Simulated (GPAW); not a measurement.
Runs of GPAW 26.7.0 on CdS (Greenockite). Symmetry: P6_3mc, No. 186, hexagonal system. Conventional cell: a = 4.150 Å, b = 4.150 Å, c = 6.737 Å, α = 90.00°, β = 90.00°, γ = 120.00°. Cd (site symmetry 3m) is surrounded by 4 S at 2.53 to 2.54 Å. S (site symmetry 3m) is surrounded by 4 Cd at 2.53 to 2.54 Å. 

```csv
task,level,potentials or basis,spin,cell,optimizer,fmax,max steps,target pressure,band path,gap on the mesh (eV),pressure (GPa),largest force (eV/Å)
relaxation of cell and atoms,PBE+D4,"GPAW PAW data sets (gpaw-data 1.2.1), pw",off,relaxed to 5 GPa,BFGS,0.02 eV/Å,60,5 GPa,-,1.35,5.0,-
band structure,PBE,"PAW data sets generated in the run's folder for this functional, pw",off,as given,-,-,-,-,"GMKGALHA,LM,KH",1.18,1.8,0.06
band structure,optB88-vdW,"GPAW PAW data sets (gpaw-data 1.2.1), pw","SOC, no magnetisation",as given,-,-,-,-,"GMKGALHA,LM,KH",(a),-,0.06
relaxation of cell and atoms,OLYP,"PAW data sets generated in the run's folder for this functional, pw",off,relaxed,BFGS,0.02 eV/Å,60,-,-,(b),0.0,0.01
band structure,PBE,"GPAW PAW data sets (gpaw-data 1.2.1), pw","SOC, no magnetisation",as given,-,-,-,-,"GMKGALHA,LM,KH",1.16,1.8,0.06
relaxation of cell and atoms,BLYP+D4,"PAW data sets generated in the run's folder for this functional, pw",off,relaxed to 5 GPa,BFGS,0.01 eV/Å,40,5 GPa,-,1.25,5.0,-
```

Alike in all rows: k mesh 5 × 5 × 3; cutoff (eV) 600; smearing fermi-dirac 0.05 eV.

Q: Fill in the values left out.

A: (a) 1.09; (b) 1.49.

Caveats: the real-space grid changes only in steps as the cell moves (some runs); spin-orbit coupling was added after a scalar SCF, so levels and gaps hold it while energy, forces, pressure and moments don't (some runs); this program's spin-orbit splittings come out too wide for heavy elements (some runs); the PAW data sets were made with another functional, which shifts forces and pressure a little (some runs).

A k mesh can miss the band edges, and rows without SOC leave out spin-orbit coupling on Cd.

Wall times with 4 atoms in the input: OLYP cell relaxation, 1.8 min; optB88-vdW band structure, 2.4 min; PBE band structure (2 runs), 2.7 to 4.1 min each; PBE+D4 cell relaxation, 4 min; BLYP+D4 cell relaxation, 7.1 min. They ran on one thread of Arm Neoverse V2 or Intel Xeon Platinum 8175M (Skylake/Cascade Lake). This isn't a like-for-like benchmark. The hosts were shared with other jobs.
